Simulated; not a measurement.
# NMR crystallography of LiNbO3: given against relaxed positions

Start: a COD entry.

Space group R-3c:H (No. 167); a = 5.1378, c = 13.4987 Å, γ = 120.00°.

```
site  Wyckoff  site symmetry       x       y       z
  Li       6a             32  0.0000  0.0000  0.2500
  Nb       6b            -3.  0.0000  0.0000  0.0000
   O      18e             .2  0.0410  0.3333  0.0833
```

One atom of each set is listed; the run and its k-mesh use a cell of 10 atoms with edges of 5.39, 5.39, 5.39 Å.

The numbers come from a DFT calculation (PBE, plane waves and PAW, scalar-relativistic, 420 eV cutoff, Γ-centred 7×7×7 k-points, Fermi–Dirac smearing 0.02 eV).

The largest force at the start is 0.14 eV/Å. Relaxing the ions at fixed cell moves them by 0.015 Å at most (atom 7, O) and 0.011 Å rms. End positions:

Li (0.0000, 0.0000, 0.2500)
Nb (0.0000, 0.0000, 0.0000)
O (0.0382, 0.3333, 0.0833)

```csv
site,moved (Å),first shell before,first shell after,V_zz before (10²¹ V/m²),η before
Li,0.000,3 O at 1.92 Å,3 O at 1.91 Å,0.27,0.00
Nb,0.000,6 O at 1.97 Å,6 O at 1.98 Å,0.047,0.00
O,0.015,"1 Li at 1.92 Å, 2 Nb at 1.97 Å","1 Li at 1.91 Å, 2 Nb at 1.98 Å",0.66,0.68
```

(1) How do the gradients change?

Results:

(1) 

```tsv
site	V_zz after	η after	change of V_zz
Li	0.27	0.00	0.00
Nb	0.22	0.00	+0.18
O	0.78	0.65	+0.12
```

The largest change of V_zz is on Nb, from 0.047 to 0.22. In per cent, |V_zz| changes by +17 on O (all sites that start above 0.5).

This high-symmetry form of LiNbO3 is unstable when cold, to polar shifts of Li and Nb. The symmetry of the cell holds that distortion back, wholly or in part, and it would change the field gradients, the more the larger the distortion. Without spin–orbit coupling (the program notes it for Nb) the gradients can shift by some per cent, and by up to a factor of two, as the program warns. With these PAW files V_zz is typically within 2 to 3 % of all-electron values, but misses above 10 % occur on Li.
Before: At this cell the PBE pressure is 10 GPa, so with PBE the cell would grow if it were relaxed. The entry's cell may itself be off.
After: At this cell the PBE pressure is 9 GPa, so with PBE the cell would grow if it were relaxed.

Time and hardware: of two timed runs behind this (inputs of 10 atoms), the shorter needed 5 s of wall time and the longer 8.9 s, on 4 threads of Arm Neoverse V1. Launch command: `dft run input.yaml --threads 4 --pin off --max-ram 8192MiB --backend cpu --events-out ev --progress --plain --runs-dir out`. The hosts were shared, and the program was a development build.
